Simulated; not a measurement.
Computed with an electronic-structure code, DFT PBE, scalar-relativistic, plane waves, PAW. Settings: cutoff 420 eV, Γ-centred meshes spaced at most about 0.3 Å⁻¹, and about 0.25 Å⁻¹ or finer for metals (2π included), Gaussian smearing. No spin polarisation.

These are static total energies at zero pressure.

Two relaxed structures of Ca2GeN2:

A.

```cif
data_structure
_symmetry_space_group_name_H-M 'I4/mmm'
_symmetry_Int_Tables_number 139
_cell_length_a 3.5589
_cell_length_b 3.5589
_cell_length_c 12.5029
_cell_angle_alpha 90.000
_cell_angle_beta 90.000
_cell_angle_gamma 90.000
_cell_volume 158.36
loop_
_atom_site_label
_atom_site_type_symbol
_atom_site_symmetry_multiplicity
_atom_site_Wyckoff_symbol
_atom_site_fract_x
_atom_site_fract_y
_atom_site_fract_z
_atom_site_occupancy
Ca1 Ca 4 e 0.50000 0.50000 0.15667 1
Ge1 Ge 2 a 0.00000 0.00000 0.00000 1
N1 N 4 e 0.50000 0.50000 0.35062 1
```

B.

```cif
data_structure
_symmetry_space_group_name_H-M 'P4_2/mbc'
_symmetry_Int_Tables_number 135
_cell_length_a 11.2367
_cell_length_b 11.2367
_cell_length_c 5.0504
_cell_angle_alpha 90.000
_cell_angle_beta 90.000
_cell_angle_gamma 90.000
_cell_volume 637.68
loop_
_atom_site_label
_atom_site_type_symbol
_atom_site_symmetry_multiplicity
_atom_site_Wyckoff_symbol
_atom_site_fract_x
_atom_site_fract_y
_atom_site_fract_z
_atom_site_occupancy
Ca1 Ca 8 h 0.52110 0.85007 0.50000 1
Ca2 Ca 8 h 0.42565 0.36691 0.00000 1
Ge1 Ge 8 h 0.24521 0.34414 0.50000 1
N1 N 8 h 0.16327 0.49177 0.50000 1
N2 N 8 h 0.63575 0.41075 0.00000 1
```

Task: Which would you expect to be lower, and how large is the difference?

Result: B is lower, by 202 meV/atom. A has space group I4/mmm (No. 139), 15.8 Å³/atom and no gap on its mesh; B has space group P4_2/mbc (No. 135), 15.9 Å³/atom and no gap. In A, Ca is surrounded by 5 N at 2.42–2.52 Å and 4 Ge at 3.19 Å; around Ge lie 2 N at 1.87 Å and 8 Ca at 3.19 Å; around N lie 1 Ge at 1.87 Å and 5 Ca at 2.42–2.52 Å. In B, Ca on its first site is surrounded by 5 N at 2.39–2.61 Å and 1 Ge at 2.99 Å; Ge is surrounded by 2 N at 1.87–1.90 Å, 2 Ge at 2.90 Å, 2 Ca at 2.93–2.99 Å and 6 Ca at 3.25–3.41 Å; N on its first site has 1 Ge at 1.90 Å and 5 Ca at 2.39–2.61 Å; 2 more sites not described. Origin: A, invented; B, reached from a Materials Project cell.

Cells relaxed within their symmetry can be saddle points.
